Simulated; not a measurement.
The system is MnBr2.

```
Br Mn
1.0
     3.82000    0.00000    0.00000
    -1.91000    3.30822    0.00000
     0.00000    0.00000    6.19000
Br Mn
2 1
Direct
  0.66667 0.33333 0.75000
  0.33333 0.66667 0.25000
  0.00000 0.00000 0.00000
```

Base run:

| Item | Value |
| --- | --- |
| Program | unnamed code |
| Functional | PBEsol |
| Potentials or basis | all-electron LAPW, scalar-relativistic |
| Cutoff | 216 eV (chosen from the basis error) |
| Basis error allowed | 0.002 eV/atom |
| k mesh | 8 × 8 × 5 |
| Occupations | fermi-dirac, width 0.05 eV |
| Spin | collinear spin, ferromagnetic start |
| Starting moments | [0.0, 0.0, 4.0] μB |

Its results: band gap on the k mesh 1.36 eV, indirect (least direct gap 1.44 eV); pressure -1.4 GPa; net moment 5.00 μB per cell; site moments Br +0.12; Mn +4.55 μB; largest force 0.399 eV/Å.

Q: The run is repeated on the same cell with these changes: functional from PBEsol to r2SCAN. What comes out?

A: Band gap on the k mesh 2.53 eV, indirect (least direct gap 2.61 eV); pressure 0.6 GPa; net moment 5.00 μB per cell; site moments Br +0.10; Mn +4.64 μB; largest force 0.239 eV/Å.

r2SCAN gives the wider gap, since meta-GGAs in the generalised Kohn-Sham scheme recover part of the derivative discontinuity.

Caveats: the cell's inner coordinates are idealised or old, which leaves forces on the atoms; this functional lacks dispersion, which binds the layers, so the pressure and a relaxed spacing across them are unreliable (some runs).

Wall-clock times with 3 atoms in the input: PBEsol band structure, 18 s; r2SCAN band structure, 22 s. They ran on 4 threads of Arm Neoverse V2. Launch command: `dft run input.yaml --threads 4 --pin off --max-ram 12288MiB --backend cpu --events-out ev --progress --plain --runs-dir out`. This isn't a like-for-like benchmark. The hosts were shared, and the program was a development build.
